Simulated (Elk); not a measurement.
Core levels of CuI

```
Cu I
1.0
     0.00000    2.86209    2.86209
     2.86209    0.00000    2.86209
     2.86209    2.86209    0.00000
Cu I
1 1
Direct
  0.00000 0.00000 0.00000
  0.50000 0.50000 0.50000
```

Atoms are numbered in the order listed.

Structure from Materials Project entry mp-1096937 (possibly hypothetical), not relaxed further.

Level of theory: DFT, PBE, all-electron APW+lo, Dirac cores, scalar-relativistic bands (Elk 11.2.3 with local patches).

Sampling and basis: a Γ-centred 10×10×10 k mesh, Fermi–Dirac smearing of 0.0272 eV, R·Kmax = 8 on the mean sphere radius, lmax = 10, no spin polarisation; no run of a second program bears this one out, and levels, gaps and moments can depend on Elk's basis and start.

Levels are Kohn–Sham eigenvalues in eV below the Fermi level. Cores are solved by the Dirac equation on point nuclei, without Breit or QED terms; the bands are scalar-relativistic. These are initial-state values: measured binding energies are usually larger (except deep s levels of the heaviest atoms), while splittings and shifts carry over better.

I2 (sphere radius 2.59 bohr, 50.91 e inside): 1s 32956.6, 2s 5086.4, 2p1/2 4771.9, 2p3/2 4473.1, 3s 1023.02, 3p1/2 893.01, 3p3/2 836.79, 3d3/2 607.83, 3d5/2 596.01, 4s 175.87, 4p1/2 130.51, 4p3/2 119.56

(1) List the core levels of Cu1.

(2) What are the spin–orbit splittings of the core shells of Cu1?

Shifts from these values (positive: deeper below the Fermi level) under changes of the run:

| change | Cu1 1s (eV) | Cu1 3s (eV) | I2 1s (eV) | I2 4p3/2 (eV) |
| --- | --- | --- | --- | --- |
| functional AM05 | ? | ? | -34.26 | -0.29 |
| volume scaled by 1.04 | -0.12 | -0.13 | -0.08 | -0.09 |
| volume scaled by 0.96 | +0.13 | +0.14 | +0.08 | +0.09 |

(3) Fill in "Cu1 3s (eV)" for the row "functional AM05".

(4) What belongs in the row "functional AM05", column "Cu1 1s (eV)"?

Results:

(1) 1s 8845.9, 2s 1059.04, 2p1/2 927.33, 2p3/2 906.83, 3s 111.46.

(2) 2p 20.5 eV.

(3) -0.55.

(4) -16.51.

Time and hardware: 4 timed runs behind this (inputs of 2 atoms) took 20 to 99 s of wall time each, on one thread of Arm Neoverse N1 (where recorded). Launch command of the longest: `OMP_NUM_THREADS=1 elk`. Some hosts were shared with other jobs.
